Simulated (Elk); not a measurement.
GdMg (Pm-3m); no U.

```
Gd Mg
1.0
     3.82400    0.00000    0.00000
     0.00000    3.82400    0.00000
     0.00000    0.00000    3.82400
Gd Mg
1 1
Cartesian
  0.0000 0.0000 0.0000
  1.9120 1.9120 1.9120
```

Geometry: a structure as deposited in COD; nothing is relaxed.

Functional, mesh and filling: PBE, 9×9×9 k mesh, Fermi–Dirac smearing of 0.05 eV. Elk is version 11.2.3 with local patches, all-electron APW+lo. Site moments are integrated in spheres about the atoms. Seed fields start moments on Gd1↑.

Iteration by iteration:

```csv
loop,E − E(final) (meV),RMS change of the potential (Ha),|moment| (μB)
1,-10436.26,–,6.2508
2,15977.76,1.9e+00,6.4406
3,-11644.68,1.9e+00,6.1314
4,-74811.78,1.9e+00,6.2456
5,-87388.98,1.3e+00,6.3663
6,-49926.09,5.2e-01,6.6071
7,12415.14,6.7e-02,6.8408
8,54076.41,6.6e-02,7.0318
9,-6938.84,2.7e-03,7.4663
10,-3983.36,9.6e-03,7.3549
11,-177.16,2.8e-03,7.3573
12,38.92,5.9e-04,7.4040
13,783.00,1.7e-03,7.4488
14,1533.88,1.3e-03,7.4828
15,122.69,1.3e-04,7.5403
16,129.16,1.6e-04,7.5508
17,-32.40,5.0e-05,7.5569
18,-36.91,4.6e-05,7.5566
19,-6.50,9.9e-06,7.5561
20,-8.24,7.5e-06,7.5561
21,2.98,3.0e-06,7.5561
22,-0.65,6.7e-07,7.5561
23,0.26,2.8e-07,7.5561
24,-0.09,1.8e-07,7.5561
25,0.00,–,7.5561
```

Site moments (μB): Gd1 7.15, Mg2 0.00. Cell moment 7.56 μB.

Elk makes no search for lower states. Spin–orbit coupling is left out although heavy atoms are present. With open f shells a run can end in a state that isn't the lowest. These are results for the start and cell typed. The real compound can order otherwise, in a larger cell, or not at all, since semilocal functionals at zero temperature often overstate magnetism.

Timing: the Elk run behind this (2 atoms in its input) took 62 s on one thread of Arm Neoverse V2. Launch command: `OMP_NUM_THREADS=1 elk`. The host was shared with other jobs.
